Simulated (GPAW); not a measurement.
# MnAu in GPAW: the effect of starting spin order

The system is MnAu.

```
Au Mn
1.0
     6.41552    0.00000    0.00000
     0.00000    3.20776    0.00000
     0.00000    0.00000    3.20776
Au Mn
2 2
Cartesian
  0.0000 0.0000 0.0000
  3.2078 0.0000 0.0000
  1.6039 1.6039 1.6039
  4.8116 1.6039 1.6039
```

The cell comes from a database or a generator and needn't be the stable form of this composition.

Alike in all runs:

- Program: GPAW 26.7.0
- Task: single point
- Functional: LDA
- Potentials or basis: the program's PAW data sets (release 1.2.1) made for this functional
- Cutoff: 600 eV
- Basis: pw
- k mesh: 4 × 8 × 8
- Occupations: fermi-dirac, width 0.05 eV

| starting spin order | spin | starting moments | energy over the lowest run (meV/atom) | final net moment (μB) | final largest site moment (μB) |
| --- | --- | --- | --- | --- | --- |
| nm | no spin polarisation | - | ? | ? | ? |
| fm | collinear spin, ferromagnetic start | [0.0, 0.0, 4.0, 4.0] μB | 47.4 | 7.88 | 3.65 |
| afm | collinear spin, antiferromagnetic start | [0.0, 0.0, 4.0, -4.0] μB | 0.0 | 0.00 | 3.71 |
| ferri | collinear spin, ferrimagnetic start | [0.0, 0.0, 4.0, -2.0] μB | 0.0 | 0.00 | 3.71 |
| random | collinear spin, random start | [0.0, 0.0, 3.61, -0.26] μB | 0.0 | 0.00 | 3.71 |
| ferromagnetic start, larger moments | collinear spin, ferromagnetic start | [0.0, 0.0, 5.5, 5.5] μB | 47.4 | 7.88 | 3.65 |
| antiferromagnetic start, larger moments | collinear spin, antiferromagnetic start | [0.0, 0.0, 5.5, -5.5] μB | 0.0 | 0.00 | 3.71 |

Problem. What does the run with starting spin order nm give?

Solution. Energy over the lowest run 680.8 meV/atom; final net moment 0.00 μB; final largest site moment 0.00 μB.

Timing: 7 timed runs behind this (LDA single point; inputs of 4 atoms) needed 1.7 to 4.9 min of wall time each (median 3.1 min), on one thread of Arm Neoverse V2. The hosts were shared, so the times are rough.
